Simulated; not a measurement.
# TiFe (Pm-3m): notebook

Runs on TiFe. Level: PBEsol. Tasks: single point.

Program: an electronic-structure code. These are calculated values, not measurements. Logs are shortened: lines on timing, memory, paths and dates and some standing lists are left out, and cuts for length are marked.

## (1) Starting point

The structure is cubic, space group Pm-3m (No. 221). The conventional cell has a = 2.976 Å, b = 2.976 Å, c = 2.976 Å, α = 90.00°, β = 90.00°, γ = 90.00°. Around Fe (site symmetry m-3m) lie 8 Ti at 2.58 Å. Around Ti (site symmetry m-3m) lie 8 Fe at 2.58 Å.

## (2) Single point, PBEsol, collinear spin, ferrimagnetic start

File input.yaml:

```yaml
crystal:
  lattice:
    - [2.976, 0.0, 0.0]
    - [0.0, 2.976, 0.0]
    - [0.0, 0.0, 2.976]
  atoms:
    - { symbol: Fe, position: [0.0, 0.0, 0.0], spin: 3.0 }
    - { symbol: Ti, position: [0.5, 0.5, 0.5], spin: -0.5 }
hamiltonian:
  xc: pbesol
  pseudopotentials: { kind: paw }
magnetization:
  spin_polarized: true
kpoints:
  mp_grid: { grid: [9, 9, 9] }
scf:
  occupations: { method: fermi_dirac, width: 0.05 }
output:
  forces: true
  stress: true
  eigenvalues: true
```

Potentials or basis: built-in PAW.

On the command line:

```
> dft run input.yaml --threads 2 --pin off --max-ram 5632MiB --backend cpu --events-out ev --progress --plain --runs-dir out
```

The program printed:

```text
Warning: RAYON_NUM_THREADS=2 ignored (pool sized by the plan → 2); use --threads N
Engine: dft, aarch64-unknown-linux-gnu
Pseudopotentials: kind: paw
Pseudopotential: Fe, paw, valence charge 16, recommended cutoff 420 eV (normal), Fe.paw
Pseudopotential: Ti, paw, valence charge 12, recommended cutoff 420 eV (normal), Ti.paw
Functional definition: PBEsol
  exchange = pbesol_x
  correlation = pbesol_c
Crystal: 2 atoms, lattice volume = 26.357 Å³
Basis set: ecut = 420 eV, 485 PW (Γ), exchange–correlation on 40×40×40 points (8 copies of the dense FFT grid, shifted against one another)
Bands: 20, of which v1, the nominal top of the filled ones, is band 14 counted from 1 (13 counted from 0)
Symmetry: 48 space group operations
Space group: Pm-3m (ITA 221), of the structure as read, at distance tolerance 3.0e-5 Å
Magnetic group: BNS 221.92 (UNI 1594), of the structure as read, at distance tolerance 3.0e-5 Å
k-points: 35 of 729
Non-local potential: Fe, projectors of the file, l = 0: 3, l = 1: 2, l = 2: 3, l = 3: 1
Non-local potential: Ti, projectors of the file, l = 0: 3, l = 1: 2, l = 2: 3, l = 3: 1
PAW form: soft (Blöchl's): semilocal exchange-correlation on the pseudo side does not see the compensation charge
PAW frozen core: Fe, regenerated for the run's functional, and the local potential with it (the file was generated under x = pbe(κ = 0.804, μ = 0.2195149727645171), c = pbe(β = 0.06672455060314922))
PAW frozen core: Ti, regenerated for the run's functional, and the local potential with it (the file was generated under x = pbe(κ = 0.804, μ = 0.2195149727645171), c = pbe(β = 0.06672455060314922))
PAW one-centre angular grid: Fe, 590 points (default); XC on 64 Gauss nodes
PAW one-centre angular grid: Ti, 590 points (default); XC on 64 Gauss nodes
Initial density: superposition of atomic densities (chi_scale 0.1, normalization cell)
Starting moments: Σ|m| = 3.5 μB on 2 of 2 sites
Initial wavefunctions: pseudopotential atomic-orbital guess
Functional: x = pbesol(κ = 0.804, μ = 0.12345679012345678), c = pbesol(β = 0.046)
SCF iter   1: F=—  HF=-6925.220741 eV  |F-HF|=—  |Δ(HF+E_count)|=         —  Δρ=2.37e-1 (↑2.37e-1 ↓1.50e-1)  dr2=2.84e0  dr2_m=8.45e0  M=0.059 μB ∫|m|=0.705 μB  β_m=0.30  ethr=3.10e-3  ⟨swp⟩=3.8  Hψ=5282  notcnv=0
Mixer restart at iter 1: flushing history
preconditioner: auto → none  [metal: Δε(μ)=0.076 eV  Ē_g=5.403 eV  σ=0.050 eV  W_gap=0.36  n_scr=6 (ndim 8)  ℏωp=25.1 eV  f_vac=0.000  D(μ)=0.72/eV (n_scr^D=6)  sad-step TF]
SCF iter   2: F=—  HF=-6923.553626 eV  |F-HF|=—  |Δ(HF+E_count)|=    1.67e0  Δρ=1.41e-1 (↑1.41e-1 ↓1.31e-1)  dr2=8.24e-1  dr2_m=4.23e0  M=0.046 μB ∫|m|=0.689 μB  β_m=0.59  ethr=3.10e-3  ⟨swp⟩=2.4  Hψ=2818  notcnv=0  defer=28
SCF iter   3: F=—  HF=-6925.268407 eV  |F-HF|=—  |Δ(HF+E_count)|=    1.71e0  Δρ=1.52e-1 (↑1.52e-1 ↓8.60e-2)  dr2=1.30e1  dr2_m=2.76e-1  M=0.012 μB ∫|m|=0.426 μB  β_m=0.42  ethr=2.94e-3  ⟨swp⟩=3.6  Hψ=3511  notcnv=0  defer=28
SCF iter   4: F=—  HF=-6923.560732 eV  |F-HF|=—  |Δ(HF+E_count)|=    1.71e0  Δρ=1.96e-2 (↑8.56e-3 ↓1.96e-2)  dr2=2.81e-2  dr2_m=4.53e-2  M=-0.002 μB ∫|m|=0.350 μB  β_m=0.51  ethr=2.94e-3  ⟨swp⟩=3.2  Hψ=3676  notcnv=0  defer=27
SCF iter   5: F=—  HF=-6923.633515 eV  |F-HF|=—  |Δ(HF+E_count)|=   7.28e-2  Δρ=7.44e-3 (↑3.69e-3 ↓7.44e-3)  dr2=2.01e-2  dr2_m=2.39e-3  M=-0.008 μB ∫|m|=0.210 μB  β_m=0.75  ethr=1.00e-4  ⟨swp⟩=2.9  Hψ=2972  notcnv=0  defer=12
SCF iter   6: F=—  HF=-6923.641525 eV  |F-HF|=—  |Δ(HF+E_count)|=   8.01e-3  Δρ=4.88e-3 (↑2.14e-3 ↓4.88e-3)  dr2=2.96e-3  dr2_m=2.44e-3  M=-0.003 μB ∫|m|=0.109 μB  β_m=0.87  ethr=7.18e-5  ⟨swp⟩=2.5  Hψ=2176  notcnv=0  defer=12
SCF iter   7: F=—  HF=-6923.640832 eV  |F-HF|=—  |Δ(HF+E_count)|=   6.94e-4  Δρ=3.20e-3 (↑3.20e-3 ↓2.27e-3)  dr2=5.88e-3  dr2_m=9.20e-5  M=-0.001 μB ∫|m|=0.029 μB  β_m=0.79  ethr=1.06e-5  ⟨swp⟩=2.2  Hψ=2746  notcnv=0  defer=12
SCF iter   8: F=—  HF=-6923.641135 eV  |F-HF|=—  |Δ(HF+E_count)|=   3.03e-4  Δρ=2.07e-3 (↑2.07e-3 ↓5.91e-4)  dr2=1.38e-3  dr2_m=1.60e-4  M=-0.001 μB ∫|m|=0.028 μB  β_m=0.90  ethr=1.06e-5  ⟨swp⟩=2.0  Hψ=1998  notcnv=0  defer=11
SCF iter   9: F=—  HF=-6923.641138 eV  |F-HF|=—  |Δ(HF+E_count)|=   3.40e-6  Δρ=4.58e-4 (↑4.58e-4 ↓7.75e-5)  dr2=5.94e-5  dr2_m=1.14e-5  M=-0.000 μB ∫|m|=0.011 μB  β_m=0.89  ethr=4.94e-6  ⟨swp⟩=2.0  Hψ=1737  notcnv=0  defer=11
SCF iter  10: F=—  HF=-6923.641140 eV  |F-HF|=—  |Δ(HF+E_count)|=   1.64e-6  Δρ=1.41e-4 (↑9.51e-5 ↓1.41e-4)  dr2=7.23e-7  dr2_m=3.34e-6  M=-0.000 μB ∫|m|=0.003 μB  β_m=0.85  ethr=2.12e-7  ⟨swp⟩=1.6  Hψ=1616  notcnv=0  defer=11
SCF iter  11: F=—  HF=-6923.641140 eV  |F-HF|=—  |Δ(HF+E_count)|=   8.38e-8  Δρ=1.25e-5 (↑1.25e-5 ↓4.18e-6)  dr2=5.21e-8  dr2_m=1.15e-8  M=0.000 μB ∫|m|=0.001 μB  β_m=0.93  ethr=2.58e-9  ⟨swp⟩=2.1  Hψ=1923  notcnv=0  defer=11
SCF iter  12: F=—  HF=-6923.641140 eV  |F-HF|=—  |Δ(HF+E_count)|=   5.14e-8  Δρ=6.79e-6 (↑6.79e-6 ↓5.10e-6)  dr2=4.03e-8  dr2_m=3.22e-10  M=0.000 μB ∫|m|=0.000 μB  β_m=0.85  ethr=1.86e-10  ⟨swp⟩=2.0  Hψ=1674  notcnv=0  defer=11
SCF iter  13: F=—  HF=-6923.641140 eV  |F-HF|=—  |Δ(HF+E_count)|=   6.61e-9  Δρ=2.65e-6 (↑5.53e-7 ↓2.65e-6)  dr2=2.94e-9  dr2_m=2.76e-10  M=0.000 μB ∫|m|=0.000 μB  β_m=0.93  ethr=1.44e-10  ⟨swp⟩=1.7  Hψ=1642  notcnv=0  defer=11
SCF iter  14: F=-6923.641140 eV  HF=-6923.641140 eV  |F-HF|=4.55e-11  |Δ(HF+E_count)|=  4.08e-10  Δρ=3.97e-7 (↑6.15e-8 ↓3.97e-7)  dr2=4.91e-11  dr2_m=1.09e-11  M=0.000 μB ∫|m|=0.000 μB  ethr=1.05e-11  ⟨swp⟩=2.1  Hψ=3646  notcnv=0
SCF 1 converged in 14 iterations: F = -6923.641140 eV  dr2 = 4.91e-11
WARN: the starting moments were not kept: the SCF closed with an absolute magnetisation of 1.7e-5 μB, where they sum to 3.5 μB in size (2 sites). That is at most 0.1 of that sum. Measured as dr2_m measures the in/out step, that magnetisation stands 1.6e-10 eV from none, at or under the dr2_threshold of 1.0e-7 eV: it is no larger than a step whose dr2_m would equal this threshold. The system may hold no moment; this SCF shows only that its start led to no more than that. To try another start: raise the starting moments (crystal.atoms[].spin, magnetization.per_species, magnetization.initial_magnetization, or on a non-collinear deck that types none of these the spinor_matrix: blocks that start its atoms; where the total moment is fixed, keep their sum and leave initial_magnetization as it is; typed ones take the place of any that the run laid by itself, positive ones on a crystal's lanthanoids without a Hubbard term where scf.initial_density.shell_occupations: [] is typed) or, if the notice of its spin-set hold's release reads "site moments contracting" or "site moments show no strong build", lengthen the hold (scf.mixing.spin_hold: { on: { confirm: 4 } }). Each may lead to a state that holds a moment. A second SCF, from the converged charge density, with the starting moments and any scf.initial_density.shell_occupations laid on it anew, would have followed, and was not run: the deck does not ask for one (magnetization.retry_lost_moments is false, the default). To let it run, set magnetization.retry_lost_moments: true and run the deck again, where that key's refused combinations let it; where memory then withholds it, that run's warning says so.
SCF converged after 14 iterations
Magnetization: 0.0000 μB (14.0000 up, 14.0000 down)
Absolute magnetization: 0.0000 μB (∫|ρ↑−ρ↓|, with the PAW one-centre terms)
Spin contamination: 0.0000 ħ² per cell (⟨S²⟩ above its minimum at these occupations)
Per-site moments (μB) at R_I (Å): [(8.719634728783456e-6, 1.0631327856857768), (-5.738451146112944e-6, 1.0631327856857768)]
Free energy (F): -6923.641140 eV
Harris-Foulkes:  -6923.641140 eV  (|F-HF|=4.55e-11)
Internal energy: -6923.635780 eV  (E = F + TS)
E sigma→0 (E₀):  -6923.638460 eV
Entropy (-TS):   -0.005360 eV (-2.680 meV/atom)
Fermi energy:    16.824680 eV
--- Per-component energies (eV) ---
  E_band       = -355.223555
  E_kinetic    = 628.199112
  E_local      = -2961.992822  (includes V_loc(G=0)·N_el)
  E_nonlocal   = 223.772259
  E_hartree    = 1247.955328
  E_xc         = -215.610981
  E_vxc        = -275.320309  (∫ρ·V_xc dr)
  E_paw        = -2355.567949  (= ΣΔE_a)
  E_vpaw       = -465.793097  (= ΣTr[D̂ρ^β])
  E_aug_tail   = 0.000885  (compensation charges beyond the density's cutoff)
  E_ewald      = -3490.710198
  E_core_change = 0.318586  (= ΣΔE_core)
  E_smearing   = -0.005360  (= −TS)
  E_closure    = 0.000000  (closes the sum)
  Σ components = -6923.641140   (vs F -6923.641140, Δ=0.00e0)
--- Forces (eV/Å), atoms counted from 1 ---
  atom   1  Fe    -0.00000000     0.00000000     0.00000000
  atom   2  Ti     0.00000000     0.00000000     0.00000000
  max |Σ_I F_I| component: 6.26e-29 eV/Å
--- Stress (GPa, compression-positive) ---
      -11.222500       0.000000       0.000000
        0.000000     -11.222500       0.000000
        0.000000       0.000000     -11.222500
  P = ⅓ Tr σ = -11.2225 GPa (-112.225 kbar)
--- Band table (eV; the first three rows and the last of 70) ---
  k-point 0 ↑: bands = ["-69.6852", "-39.7761", "-35.8733", "-35.8733", "-35.8733", "-15.9831", "-15.9831", "-15.9831", "9.4493", "13.2275", "13.2275", "15.9199", "15.9199", "15.9199", "18.1201", "18.1201", "20.0044", "20.0044", "20.0044", "26.2646"]
  k-point 1 ↑: bands = ["-69.6848", "-39.7732", "-35.8766", "-35.8728", "-35.8728", "-16.0216", "-15.9807", "-15.9807", "9.6984", "13.3459", "13.3493", "15.9022", "15.9022", "15.9740", "17.9720", "18.1736", "19.6565", "19.6565", "19.9356", "25.2074"]
  k-point 2 ↑: bands = ["-69.6840", "-39.7659", "-35.8852", "-35.8715", "-35.8715", "-16.1180", "-15.9747", "-15.9747", "10.4109", "13.6362", "13.6875", "15.8672", "15.8672", "16.1203", "17.5526", "18.2652", "18.9227", "18.9227", "19.7523", "23.2566"]
  k-point 34 ↓: bands = ["-69.6768", "-39.6820", "-35.9046", "-35.9045", "-35.9045", "-16.2186", "-16.2186", "-16.2182", "14.5785", "14.7546", "14.7546", "15.0579", "15.0627", "15.0627", "17.0214", "17.0214", "20.1611", "20.1611", "24.3535", "25.2944"]
```

It took 5 s on 2 threads of Arm Neoverse V2, shared host; peak memory 0.34 GiB.

What came out:

* Free energy: -6923.6411 eV
* Pressure: -11.2 GPa
* Band gap on the k mesh: none (metal or under the smearing width)
* Net moment: 0.00 μB per cell
* Absolute moment: 0.00 μB per cell

Caveat: the starting moments collapsed, and a magnetic state may lie lower; the PAW data sets come from PBE, with cores solved anew for the run's functional, which leaves a small shift of forces and pressure; the starting moments weren't kept.

[end of part 1 of 2]
